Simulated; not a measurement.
# MnSe (F-43m): equation of state

How stiff is MnSe in PBE, and what volume does it want? The cell is scaled to several volumes.

Program: an electronic-structure code. These are calculated values, not measurements. Logs are shortened: lines on timing, memory, paths and dates and some standing lists are left out, and cuts for length are marked.

## 1. Starting point

It takes space group F-43m (No. 216, cubic). Conventional cell: a = 5.820 Å, b = 5.820 Å, c = 5.820 Å, α = 90.00°, β = 90.00°, γ = 90.00°. Around Se (site symmetry -43m) lie 4 Mn at 2.52 Å. Mn (site symmetry -43m) is surrounded by 4 Se at 2.52 Å.

## 2. Single point, PBE, collinear spin, ferromagnetic start, 23.16 Å³/atom (volume scaled by 0.94)

Input file input.yaml:

```yaml
crystal:
  lattice:
    - [0.0, 2.8505955764, 2.8505955764]
    - [2.8505955764, 0.0, 2.8505955764]
    - [2.8505955764, 2.8505955764, 0.0]
  atoms:
    - { symbol: Se, position: [0.75, 0.75, 0.75] }
    - { symbol: Mn, position: [0.0, 0.0, 0.0], spin: 4.0 }
hamiltonian:
  xc: pbe
  pseudopotentials: { kind: paw }
magnetization:
  spin_polarized: true
kpoints:
  mp_grid: { grid: [8, 8, 8] }
scf:
  occupations: { method: fermi_dirac, width: 0.05 }
output:
  forces: true
  stress: true
  eigenvalues: true
  write_density: true
  write_potential: true
  elf: true
  volumetric_format: npy
```

Potentials or basis: built-in PAW.

Started as:

```
dft run input.yaml --threads 1 --pin off --max-ram 2560MiB --backend cpu --events-out ev --progress --plain --runs-dir out
```

What it wrote:

```text
Warning: RAYON_NUM_THREADS=1 ignored (pool sized by the plan → 1); use --threads N
Engine: dft, aarch64-unknown-linux-gnu
Pseudopotentials: kind: paw
Pseudopotential: Se, paw, valence charge 16, recommended cutoff 420 eV (normal), Se.paw
Pseudopotential: Mn, paw, valence charge 15, recommended cutoff 420 eV (normal), Mn.paw
Functional definition: PBE
  parameter kappa = 0.804
  parameter beta = 0.06672455060314922
  exchange = pbe_x(kappa = kappa, mu = beta*pi^2/3)
  correlation = pbe_c(beta = beta)
Crystal: 2 atoms, lattice volume = 46.327 Å³
Basis set: ecut = 420 eV, 893 PW (Γ), exchange–correlation on 54×54×54 points (8 copies of the dense FFT grid, shifted against one another)
Bands: 22, of which v1, the nominal top of the filled ones, is band 16 counted from 1 (15 counted from 0)
Symmetry: 24 space group operations
Space group: F-43m (ITA 216), of the structure as read, at distance tolerance 3.6e-5 Å
Magnetic group: BNS 216.74 (UNI 1576), of the structure as read, at distance tolerance 3.6e-5 Å
k-points: 29 of 512 (time reversal used)
Non-local potential: Se, projectors of the file, l = 0: 2, l = 1: 2, l = 2: 3, l = 3: 1
Non-local potential: Mn, projectors of the file, l = 0: 3, l = 1: 2, l = 2: 3, l = 3: 1
PAW form: soft (Blöchl's): semilocal exchange-correlation on the pseudo side does not see the compensation charge
PAW one-centre angular grid: Se, 590 points (default); XC on 64 Gauss nodes
PAW one-centre angular grid: Mn, 590 points (default); XC on 64 Gauss nodes
Initial density: superposition of atomic densities (chi_scale 0.1, normalization cell, long waves kept (reshape's long-wave potential 0.00 eV rms))
Starting moments: Σ|m| = 4 μB on 1 of 2 sites
Initial wavefunctions: pseudopotential atomic-orbital guess
Functional: x = pbe(κ = 0.804, μ = 0.2195149727645171), c = pbe(β = 0.06672455060314922)
SCF iter   1: F=—  HF=-9368.980838 eV  |F-HF|=—  |Δ(HF+E_count)|=         —  Δρ=8.32e-2 (↑8.32e-2 ↓5.08e-2)  dr2=8.74e0  dr2_m=1.61e-1  M=4.127 μB ∫|m|=4.127 μB  β_m=0.30  ethr=3.10e-3  ⟨swp⟩=5.4  Hψ=5295  notcnv=0
Mixer restart at iter 1: flushing history
preconditioner: auto → Kerker (q_TF=auto, 2.552 Å⁻¹)  [metal: Δε(μ)=0.050 eV  Ē_g=9.001 eV  σ=0.050 eV  W_gap=0.24  n_scr=14 (ndim 8)  ℏωp=19.7 eV  f_vac=0.019  D(μ)=2.44/eV (n_scr^D=14)]
spin=Collinear: Kerker preconditioning applied to the charge; magnetization (m = ρ↑ − ρ↓) channel mixes plain (no charge-response kernel on spin).
SCF iter   2: F=—  HF=-9368.724017 eV  |F-HF|=—  |Δ(HF+E_count)|=   2.57e-1  Δρ=4.12e-2 (↑4.12e-2 ↓1.92e-2)  dr2=1.96e0  dr2_m=1.17e-1  M=4.400 μB ∫|m|=4.401 μB  β_m=0.40  ethr=3.10e-3  ⟨swp⟩=3.0  Hψ=3175  notcnv=0  defer=35
SCF iter   3: F=—  HF=-9368.579447 eV  |F-HF|=—  |Δ(HF+E_count)|=   1.45e-1  Δρ=1.60e-2 (↑1.60e-2 ↓1.14e-2)  dr2=3.33e-1  dr2_m=3.02e-2  M=4.559 μB ∫|m|=4.561 μB  β_m=0.60  ethr=3.10e-3  ⟨swp⟩=2.3  Hψ=2079  notcnv=0  defer=41
SCF iter   4: F=—  HF=-9368.454937 eV  |F-HF|=—  |Δ(HF+E_count)|=   1.25e-1  Δρ=7.19e-3 (↑4.73e-3 ↓7.19e-3)  dr2=4.57e-2  dr2_m=2.09e-3  M=4.699 μB ∫|m|=4.701 μB  β_m=0.80  ethr=1.07e-3  ⟨swp⟩=2.9  Hψ=2212  notcnv=0  defer=45
SCF iter   5: F=—  HF=-9368.479727 eV  |F-HF|=—  |Δ(HF+E_count)|=   2.48e-2  Δρ=3.05e-3 (↑1.29e-3 ↓3.05e-3)  dr2=8.03e-3  dr2_m=9.74e-4  M=4.738 μB ∫|m|=4.740 μB  β_m=0.90  ethr=1.47e-4  ⟨swp⟩=2.1  Hψ=1999  notcnv=0  defer=45
SCF iter   6: F=—  HF=-9368.480969 eV  |F-HF|=—  |Δ(HF+E_count)|=   1.24e-3  Δρ=4.92e-4 (↑4.92e-4 ↓4.65e-4)  dr2=6.38e-4  dr2_m=6.03e-6  M=4.739 μB ∫|m|=4.740 μB  β_m=0.95  ethr=2.59e-5  ⟨swp⟩=2.0  Hψ=1951  notcnv=0  defer=45
SCF iter   7: F=—  HF=-9368.481575 eV  |F-HF|=—  |Δ(HF+E_count)|=   6.05e-4  Δρ=3.51e-4 (↑3.14e-4 ↓3.51e-4)  dr2=2.42e-4  dr2_m=8.33e-7  M=4.742 μB ∫|m|=4.743 μB  β_m=0.81  ethr=2.06e-6  ⟨swp⟩=2.0  Hψ=2049  notcnv=0  defer=45
SCF iter   8: F=—  HF=-9368.481567 eV  |F-HF|=—  |Δ(HF+E_count)|=   7.64e-6  Δρ=2.98e-4 (↑2.08e-4 ↓2.98e-4)  dr2=2.57e-5  dr2_m=2.39e-5  M=4.740 μB ∫|m|=4.742 μB  β_m=0.91  ethr=7.82e-7  ⟨swp⟩=2.0  Hψ=2030  notcnv=0  defer=45
SCF iter   9: F=—  HF=-9368.481613 eV  |F-HF|=—  |Δ(HF+E_count)|=   4.61e-5  Δρ=7.70e-5 (↑7.70e-5 ↓2.63e-5)  dr2=2.69e-6  dr2_m=8.73e-7  M=4.741 μB ∫|m|=4.742 μB  β_m=0.90  ethr=8.30e-8  ⟨swp⟩=2.0  Hψ=1635  notcnv=0  defer=45
SCF iter  10: F=—  HF=-9368.481615 eV  |F-HF|=—  |Δ(HF+E_count)|=   2.20e-6  Δρ=1.42e-5 (↑7.88e-6 ↓1.42e-5)  dr2=1.45e-7  dr2_m=2.85e-8  M=4.741 μB ∫|m|=4.743 μB  β_m=0.95  ethr=8.69e-9  ⟨swp⟩=2.2  Hψ=1740  notcnv=0  defer=45
SCF iter  11: F=-9368.481616 eV  HF=-9368.481616 eV  |F-HF|=1.52e-8  |Δ(HF+E_count)|=   2.53e-7  Δρ=4.58e-6 (↑2.40e-6 ↓4.58e-6)  dr2=2.18e-8  dr2_m=2.54e-9  M=4.741 μB ∫|m|=4.743 μB  ethr=3.23e-10  ⟨swp⟩=7.6  Hψ=7533  notcnv=0
SCF 1 converged in 11 iterations: F = -9368.481616 eV  dr2 = 2.18e-8
SCF converged after 11 iterations
Magnetization: 4.7412 μB (17.8706 up, 13.1294 down)
Absolute magnetization: 4.7413 μB (∫|ρ↑−ρ↓|, with the PAW one-centre terms)
Spin contamination: 0.0326 ħ² per cell (⟨S²⟩ above its minimum at these occupations)
Per-site moments (μB) at R_I (Å): [(0.07515413392574577, 1.0183338763446523), (4.057115039309036, 1.0183338763446523)]
Free energy (F): -9368.481616 eV
Harris-Foulkes:  -9368.481616 eV  (|F-HF|=1.52e-8)
Internal energy: -9368.470522 eV  (E = F + TS)
E sigma→0 (E₀):  -9368.476069 eV
Entropy (-TS):   -0.011094 eV (-5.547 meV/atom)
Fermi energy:    8.984878 eV
--- Per-component energies (eV) ---
  E_band       = -712.383119
  E_kinetic    = 419.596667
  E_local      = -5019.953209  (includes V_loc(G=0)·N_el)
  E_nonlocal   = -344.890478
  E_hartree    = 2280.718966
  E_xc         = -216.024731
  E_vxc        = -241.157038  (∫ρ·V_xc dr)
  E_paw        = -3216.789137  (= ΣΔE_a)
  E_vpaw       = -87.419322  (= ΣTr[D̂ρ^β])
  E_aug_tail   = -0.000619  (compensation charges beyond the density's cutoff)
  E_ewald      = -3271.127980
  E_smearing   = -0.011094  (= −TS)
  E_closure    = 0.000000  (closes the sum)
  Σ components = -9368.481616   (vs F -9368.481616, Δ=0.00e0)
--- Forces (eV/Å), atoms counted from 1 ---
  atom   1  Se     0.00000000    -0.00000000     0.00000000
  atom   2  Mn    -0.00000000     0.00000000    -0.00000000
  max |Σ_I F_I| component: 6.71e-17 eV/Å
--- Stress (GPa, compression-positive) ---
        5.790519       0.000000      -0.000000
        0.000000       5.790519       0.000000
       -0.000000       0.000000       5.790519
  P = ⅓ Tr σ = 5.7905 GPa (57.905 kbar)
--- Band table (eV; the first three rows and the last of 58) ---
  k-point 0 ↑: bands = ["-72.8561", "-41.6139", "-41.6139", "-41.6139", "-38.8280", "-38.8280", "-38.8280", "-38.8239", "-38.8239", "-5.2105", "4.2803", "4.2803", "4.2803", "5.8459", "5.8459", "9.6400", "9.6400", "9.6400", "9.9919", "14.6632", "14.6632", "14.6632"]
  k-point 1 ↑: bands = ["-72.8561", "-41.6140", "-41.6139", "-41.6139", "-38.8283", "-38.8281", "-38.8281", "-38.8239", "-38.8239", "-5.1196", "4.1173", "4.3168", "4.3168", "5.8383", "5.8383", "8.5764", "9.4564", "9.4564", "10.9241", "14.6175", "14.9222", "14.9222"]
  k-point 2 ↑: bands = ["-72.8560", "-41.6144", "-41.6139", "-41.6139", "-38.8291", "-38.8282", "-38.8282", "-38.8238", "-38.8238", "-4.8868", "3.7435", "4.3973", "4.3973", "5.8457", "5.8457", "7.3827", "9.0457", "9.0457", "11.6204", "15.0115", "15.2783", "15.2783"]
  k-point 28 ↓: bands = ["-68.3418", "-38.8161", "-38.8160", "-38.8136", "-38.8077", "-38.8075", "-37.1865", "-37.1825", "-37.1821", "-4.1109", "4.6507", "4.7348", "5.6410", "8.9041", "9.5209", "10.0868", "10.3046", "10.8645", "15.0233", "16.4763", "16.4846", "16.9113"]
```

It took 15 s on 1 thread of Arm Neoverse N1, shared host; peak memory 0.35 GiB.

What came out:

```yaml
Free_energy: -9368.4816 eV
Pressure: 5.8 GPa
Band_gap_on_the_k_mesh: none (metal or under the smearing width)
Net_moment: 4.74 μB per cell
Absolute_moment: 4.74 μB per cell
Site_moments: Se +0.08; Mn +4.06 μB
```

Caveat: a cell with one magnetic atom can't hold antiferromagnetic order, which such compounds often take; semilocal functionals often make such compounds metallic where correlation or magnetic order opens a gap, which also shifts bond lengths.

## 3. Single point, PBE, collinear spin, ferromagnetic start, 23.66 Å³/atom (volume scaled by 0.96)

Input file input.yaml:

```yaml
crystal:
  lattice:
    - [0.0, 2.8706708545, 2.8706708545]
    - [2.8706708545, 0.0, 2.8706708545]
    - [2.8706708545, 2.8706708545, 0.0]
  atoms:
    - { symbol: Se, position: [0.75, 0.75, 0.75] }
    - { symbol: Mn, position: [0.0, 0.0, 0.0], spin: 4.0 }
hamiltonian:
  xc: pbe
  pseudopotentials: { kind: paw }
magnetization:
  spin_polarized: true
kpoints:
  mp_grid: { grid: [8, 8, 8] }
scf:
  occupations: { method: fermi_dirac, width: 0.05 }
output:
  forces: true
  stress: true
  eigenvalues: true
```

Potentials or basis: built-in PAW.

Started as:

```
dft run input.yaml --threads 1 --pin off --max-ram 2560MiB --backend cpu --events-out ev --progress --plain --runs-dir out
```

Run time: 13 s. Hardware: 1 thread of Arm Neoverse N1, shared host; peak memory 0.36 GiB.

The run converged. Its results:

```
Free energy            : -9368.5142 eV
Pressure               : 4.8 GPa
Band gap on the k mesh : none (metal or under the smearing width)
Net moment             : 4.81 μB per cell
Absolute moment        : 4.81 μB per cell
Site moments           : Se +0.08; Mn +4.12 μB
```

Caveat: a cell with one magnetic atom can't hold antiferromagnetic order, which such compounds often take; semilocal functionals often make such compounds metallic where correlation or magnetic order opens a gap, which also shifts bond lengths.

## 4. Single point, PBE, collinear spin, ferromagnetic start, 24.15 Å³/atom (volume scaled by 0.98)

input.yaml, as its differences from that of step 3:

```diff
@@ -2,5 +2,5 @@
   lattice:
-    - [0.0, 2.8706708545, 2.8706708545]
-    - [2.8706708545, 0.0, 2.8706708545]
-    - [2.8706708545, 2.8706708545, 0.0]
+    - [0.0, 2.8904692102, 2.8904692102]
+    - [2.8904692102, 0.0, 2.8904692102]
+    - [2.8904692102, 2.8904692102, 0.0]
   atoms:
```

Started as:

```
dft run input.yaml --threads 1 --pin off --max-ram 2560MiB --backend cpu --events-out ev --progress --plain --runs-dir out
```

Run time: 13 s. Hardware: 1 thread of Arm Neoverse N1, shared host; peak memory 0.36 GiB.

It converged, with:

| Property | Result |
| --- | --- |
| Free energy | -9368.5404 eV |
| Pressure | 3.7 GPa |
| Band gap on the k mesh | none (metal or under the smearing width) |
| Net moment | 4.86 μB per cell |
| Absolute moment | 4.86 μB per cell |
| Site moments | Se +0.09; Mn +4.16 μB |

Caveat: a cell with one magnetic atom can't hold antiferromagnetic order, which such compounds often take; semilocal functionals often make such compounds metallic where correlation or magnetic order opens a gap, which also shifts bond lengths.

## 5. Single point, PBE, collinear spin, ferromagnetic start, 24.64 Å³/atom

input.yaml, as its differences from that of step 4:

```diff
@@ -2,5 +2,5 @@
   lattice:
-    - [0.0, 2.8904692102, 2.8904692102]
-    - [2.8904692102, 0.0, 2.8904692102]
-    - [2.8904692102, 2.8904692102, 0.0]
+    - [0.0, 2.91, 2.91]
+    - [2.91, 0.0, 2.91]
+    - [2.91, 2.91, 0.0]
   atoms:
@@ -21 +21,5 @@
   eigenvalues: true
+  write_density: true
+  write_potential: true
+  elf: true
+  volumetric_format: npy
```

Started as:

```
dft run input.yaml --threads 1 --pin off --max-ram 2560MiB --backend cpu --events-out ev --progress --plain --runs-dir out
```

Run time: 16 s. Hardware: 1 thread of Arm Neoverse N1, shared host; peak memory 0.36 GiB.

Results (log left out):

| Quantity | Value |
| --- | --- |
| Free energy | -9368.5597 eV |
| Pressure | 2.6 GPa |
| Band gap on the k mesh | none (metal or under the smearing width) |
| Net moment | 4.89 μB per cell |
| Absolute moment | 4.89 μB per cell |
| Site moments | Se +0.09; Mn +4.20 μB |

Caveat: a cell with one magnetic atom can't hold antiferromagnetic order, which such compounds often take; semilocal functionals often make such compounds metallic where correlation or magnetic order opens a gap, which also shifts bond lengths.

(Part 1 of 2 ends here.)
